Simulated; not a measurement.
SnSb: energy less free atoms and pressure against volume per atom

All results are calculated. Periodic Kohn-Sham DFT of a crystal at fixed atoms; pressure and stress are positive in compression; the energy is the free energy less that of spherical unpolarised free atoms; site moments are those in the method's own spheres, positive along +z.

Cell of the first row (space group Fm-3m, No. 225):
```
cell vectors (Å)
   0.0000     3.0130     3.0130
   3.0130     0.0000     3.0130
   3.0130     3.0130     0.0000
atoms (fractions of the cell vectors)
Sn  0.00000  0.00000  0.00000
Sb  0.50000  0.50000  0.50000
```

Settings of every row: method all-electron LAPW; functional PBE; relativity scalar; k mesh 9x9x9; filling fermi-dirac; smearing width 0.03 eV; basis error target 1 meV/atom; nucleus gaussian.

Atom start moment: 0 on all atoms.

Limits: no spin-orbit coupling on heavy atoms.

| row | volume per atom (Å³) | energy less free atoms (eV/atom) | pressure (GPa) |
| --- | --- | --- | --- |
| 1 | 27.354 | -3.9298 | 4.892 |
| 2 | 28.073 | -3.9478 | 3.164 |
| 3 | 28.793 | -3.9585 | 1.639 |
| 4 | 29.513 | ? | ? |
| 5 | 30.233 | -3.9613 | -0.91 |

Question: what energy less free atoms and pressure should row 4 give?

Worked fit of energy less free atoms. Take u = (V_r/V)^(2/3) − 1 with V_r = 28.433 Å³ an atom, which is twice the finite (Eulerian) strain; such expansions in the strain, on which the Birch-Murnaghan equation of state is built, carry the rest volume and the bulk modulus. The shown rows have u = 0.02613, 0.00853, -0.00835, -0.0401. Least squares give energy less free atoms = −3.95401 + 0.6326 × u + 11.241 × u² eV/atom; a straight line predicts inner rows, each left out in turn, worse (root mean square 0.0077 against 1.4e-05 eV/atom). All shown rows lie on it to the printed digit. Its lowest point lies at u = -0.0281, or V = 29.68 Å³ an atom, and the curvature there gives the bulk modulus at fixed shape and fractions, B = (4/9)(1 + u)² E″(u)/V = 51 GPa. The withheld row has u = -0.02455, so the fit gives −3.95401 + 0.6326 × (-0.02455) + 11.241 × (-0.02455)² = -3.9628 eV/atom.

The calculation gave -3.9627 eV/atom. The fit lies 0.0001 eV/atom (0.3 % of the column's range) below it, one unit of the last digit.

Worked fit of pressure. Take u = (V_r/V)^(2/3) − 1 with V_r = 28.433 Å³ an atom, which is twice the finite (Eulerian) strain; such expansions in the strain, on which the Birch-Murnaghan equation of state is built, carry the rest volume and the bulk modulus. The shown rows have u = 0.02613, 0.00853, -0.00835, -0.0401. Least squares give pressure = 2.3784 + 90.573 × u + 213.89 × u² GPa; a straight line predicts inner rows, each left out in turn, worse (root mean square 0.15 against 0.0051 GPa). The rows lie off it by 0.001, -0.003, 0.002, 0.000. The pressure vanishes at u = -0.0281, or V = 29.68 Å³ an atom, and there the bulk modulus at fixed shape and fractions is B = −V dP/dV = (2/3)(1 + u) dP/du = 50.9 GPa. The withheld row has u = -0.02455, so the fit gives 2.3784 + 90.573 × (-0.02455) + 213.89 × (-0.02455)² = 0.284 GPa.

The calculation gave 0.278 GPa. The fit lies 0.006 GPa (2.2 % of the value, 0.1 % of the column's range) above it; its largest miss of a shown row is 0.003 GPa.

Timing: 5 timed runs behind this (inputs of 2 atoms) took 7.2 to 20 s of wall time each (median 11 s), on one thread (processor not recorded). Launch command: `dft run input.yaml --threads 1 --pin off --max-ram 2048MiB --backend cpu --events-out ev --progress --plain --runs-dir out`. The program was a development build.
